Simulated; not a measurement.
KMnF3: do energies and stresses tell the same story?

Theory: DFT PBE+U, scalar-relativistic, plane waves, PAW.

Settings: cutoff 420 eV, Γ-centred mesh 6×6×6 on the computed 5-atom cell, Gaussian smearing of 0.02 eV; U_eff Mn 3.90 eV on the d shells (Löwdin-orthogonalised atomic orbitals); collinear spin from starting moments 0 4.69 0 0 0 μB.

Relaxed cell: Pm-3m, a = 4.277 Å, b = 4.277 Å, c = 4.277 Å, α = 90.00°, β = 90.00°, γ = 90.00°, 5 atoms in the primitive cell.

Energies at zero smearing and pressures from the stress tensor, at volumes with shape and atoms relaxed:
| V (Å³/atom) | E − E(first) (meV/atom) | P (GPa) |
| --- | --- | --- |
| 13.770 | 0.00 | 10.24 |
| 14.239 | -25.20 | 7.00 |
| 14.709 | -41.55 | 4.27 |
| 15.178 | -50.59 | 1.97 |
| 15.648 | -53.49 | 0.02 |
| 16.117 | -51.03 | -1.63 |
| 16.587 | -44.17 | -3.03 |
| 17.212 | -29.23 | -4.56 |

**Question.** Check P = −dE/dV between neighbouring volumes, and get the bulk modulus from the pressures alone.

**Answer.** With 1 eV/Å³ = 160.2 GPa:
```json
{"middle V (Å³/atom)": "14.005", "−ΔE/ΔV (GPa)": "8.600", "mean P (GPa)": "8.623"}
{"middle V (Å³/atom)": "14.474", "−ΔE/ΔV (GPa)": "5.580", "mean P (GPa)": "5.637"}
{"middle V (Å³/atom)": "14.944", "−ΔE/ΔV (GPa)": "3.087", "mean P (GPa)": "3.119"}
{"middle V (Å³/atom)": "15.413", "−ΔE/ΔV (GPa)": "0.988", "mean P (GPa)": "0.993"}
{"middle V (Å³/atom)": "15.882", "−ΔE/ΔV (GPa)": "-0.838", "mean P (GPa)": "-0.807"}
{"middle V (Å³/atom)": "16.352", "−ΔE/ΔV (GPa)": "-2.342", "mean P (GPa)": "-2.329"}
{"middle V (Å³/atom)": "16.900", "−ΔE/ΔV (GPa)": "-3.823", "mean P (GPa)": "-3.793"}
```

The two differ by 0.06 GPa at most. The mean of two end pressures misses the average over a step by about ΔV² P″/12, up to 0.05 GPa here; with that taken off 0.02 GPa remains. Around V = 15.648 Å³/atom, the two neighbours give B = −V ΔP/ΔV = 15.648 × 3.60 / 0.939 = 60.0 GPa, against B0 = 59.6 GPa from the Birch–Murnaghan fit of the energies.

The state reached may not be the lowest one. The cell holds one magnetic atom, so it can only be ferromagnetic; an antiferromagnetic order may lie lower.

Only this magnetic start was tried.

Symmetry holds off the tilts and polar distortions that many cubic perovskites undergo.

Cost: 9 runs of about 3.2 core-minutes in all, on Arm Neoverse V1 (shared hosts).